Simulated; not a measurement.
Level of theory: DFT PBE, scalar-relativistic, plane waves, PAW. All cells share a 420 eV cutoff and Γ-centred k meshes spaced about 0.3 Å⁻¹ or finer (0.25 for metals, 2π included). No spin polarisation.

These are static total energies at zero pressure.

Compare these two cells of ZrB, each relaxed at this level.

1.

```xyz
4
Lattice="3.5864 0.0000 0.0000 -1.7932 3.1059 0.0000 0.0000 0.0000 5.2830" Properties=species:S:1:pos:R:3 pbc="T T T"
Zr    0.0000    2.0706    1.3208
Zr    1.7932    1.0353    3.9623
B     0.0000    0.0000    0.0000
B     0.0000    0.0000    2.6415
```

2.

```xyz
4
Lattice="1.5962 0.9216 6.3021 -1.5962 0.9216 6.3021 0.0000 -1.8432 6.3021" Properties=species:S:1:pos:R:3 pbc="T T T"
Zr    0.0000    0.0000   17.1874
Zr    0.0000    0.0000    1.7188
B     0.0000    0.0000   12.5984
B     0.0000    0.0000    6.3078
```

Problem. Which is lower in energy, and by how much?

Solution. Cell 2 is lower, by 0.30 eV/atom. Cell 1 has the anti-nickel arsenide type, space group P6_3/mmc (No. 194), 14.7 Å³/atom and no gap on its mesh; cell 2 has space group R-3m (No. 166), 13.9 Å³/atom and no gap. Counting B atoms around Zr (those within 1.25 times the shortest such distance or 1.15 times the sum of covalent radii), cell 1 and cell 2 both have Zr 6. Cell 2 holds B–B nets (shortest 1.84 Å); in cell 1 the shortest B–B distance is 2.64 Å. The denser one is the lower, and pressure would at first widen the difference. Both come from trial cells of a structure search. A cell as deposited in COD, relaxed alike to Fm-3m, lies 0.34 eV/atom above the search's leader. So wide a margin suggests that the entry isn't the plain compound as computed (groups on one site, species on swapped sites, missing light atoms, a phase of high pressure), or an error of the functional.

Trial moments fell under 0.15 μB along the way in P6_3/mmc and R-3m; another start might hold them. With atoms moved at random, cell 2 came back. Cell 1 had no clear such test and can be a saddle point. Some candidate types were left out of the draw beforehand, so a known form may be missing.

Wall time of the runs, where recorded: PBE single point (2 runs, 4 atoms), 4.4 to 5.5 s each on one thread; PBE cell relaxation (3 runs, 2 to 4 atoms), 9.6 to 51 s each on one thread; PBE phonon run, 27 min on 3 threads. They ran on Arm Neoverse V2. Launch command of the longest: `dft run input.yaml --threads 3 --pin off --max-ram 7680MiB --backend cpu --events-out ev --progress --plain --runs-dir out`. This isn't a like-for-like benchmark. The hosts were shared, and the program was a development build.
